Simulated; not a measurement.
**Notes on ScAgSn**

```
Sc Ag Sn
1.0
     3.56913    6.18192    0.00000
    -3.56913    6.18192    0.00000
     0.00000    0.00000    4.37347
Sc Ag Sn
3 3 3
Cartesian
  0.4411 6.1819 2.1867
  1.5640 2.7089 2.1867
  -2.0051 3.4730 2.1867
  -1.8317 6.1819 0.0000
  2.7004 4.6772 0.0000
  -0.8687 1.5047 0.0000
  0.0004 8.2424 0.0000
  -0.0004 4.1215 0.0000
  0.0000 0.0000 2.1867
```

The numbers come from plane-wave PAW DFT: PBE, no spin polarisation, 420 eV, 4×4×6 Γ-centred k points, fermi-dirac occupations (width 0.0108 eV). Nothing was relaxed.

Question: Metal or insulator?

Answer: It is a metal, with about 1.6 states/eV a cell as the mean within 0.25 eV of the Fermi level, mostly Sc d (70 %) and Sn p (19 %).

Question: What do density and ELF say about some of the short contacts?

Answer: Ag–Sn at 2.76 Å: least valence density 0.31 e/Å³ and ELF 0.31 there. Ag–Ag at 3.01 Å: least valence density 0.19 e/Å³ and ELF 0.17 there. Sc–Sn at 3.04 Å: least valence density 0.18 e/Å³ and ELF 0.25 there. Both are smooth PAW fields, read partly inside the augmentation spheres.

Question: How is the charge shared?

Answer: Bader charges in e: Sc +1.41, Ag -0.58, Sn -1.06 to -0.39. In the mean Sc gives up most and Sn takes most.

Question: What does the stress say?

Answer: The pressure is 0.9 GPa (compression positive), so with the atoms held at these fractions the cell would first expand.

Origin: a database entry at a rescaled volume.

Timing: the run behind this (9 atoms in its input) took 2.2 min on one thread (processor not recorded). The program was a development build.
